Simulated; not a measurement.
**MoS2 under uniaxial strain: field gradients at the nuclei**

Cell: a structure deposited in the COD, its atoms then relaxed with PBE in this cell.

```xyz
3
Lattice="1.5815 0.9131 6.1233 -1.5815 0.9131 6.1233 0.0000 -1.8262 6.1233" Properties=species:S:1:pos:R:3 pbc="T T T"
Mo    0.0000    0.0000   -0.0001
S     0.0000    0.0000    4.5612
S     0.0000    0.0000    7.6862
```

Atom numbers follow the list; atoms alike are taken as one site, whose name carries the number of the first.

All values are calculated (DFT, PBE, plane waves and PAW, scalar-relativistic, collinear spin, 420 eV cutoff, Γ-centred 16×16×16 k-points, Fermi–Dirac smearing 0.02 eV), not measured. Start moments as typed (μB): 2 on each Mo, none on the rest.

The cell is stretched along z (the third Cartesian axis of the run's cell), x and y held, and the ions relax again each time.

| strain along z (%) | Mo: V along z (10²¹ V/m²) | S2: V along z (10²¹ V/m²) | S3: V along z (10²¹ V/m²) |
| --- | --- | --- | --- |
| -3 | -7.50 | -5.22 | -4.92 |
| -2 | -7.46 | -5.25 | -5.00 |
| -1 | -7.42 | -5.28 | -5.07 |
| 0 | -7.41 | -5.32 | -5.14 |
| +1 | -7.38 | -5.34 | -5.19 |
| +2 | -7.36 | -5.37 | -5.23 |
| +3 | ? | ? | ? |

(1) Estimate the row at +3 % from the others.

## Answers

(1) Mo: -7.36; S2: -5.39; S3: -5.28. Worked for Mo: a straight line through the other 6 rows has a slope of 0.027 × 10²¹ V/m² per per cent of strain and gives -7.33 at +3 %, against -7.36 from the run; the response is too small for these digits to tell its shape. Worked for S2: a straight line through the other 6 rows has a slope of -0.030 × 10²¹ V/m² per per cent of strain and gives -5.40 at +3 %, against -5.39 from the run; the response is too small for these digits to tell its shape. For 33S that is 0.050 MHz of C_Q per per cent.

Without spin–orbit coupling (the program notes it for Mo) the gradients can shift by some per cent, and by up to a factor of two, as the program warns. The start moments die out, and the run ends without spin.

Timing: 7 timed runs behind this (inputs of 3 atoms) took 3.4 to 4.4 min of wall time each (median 3.8 min), on one thread of Intel Xeon Platinum 8488C (Sapphire Rapids). Launch command: `dft run input.yaml --threads 1 --pin off --max-ram 3072MiB --backend cpu --events-out ev --progress --plain --runs-dir out`. The hosts were shared, so the times are rough. The program was a development build.
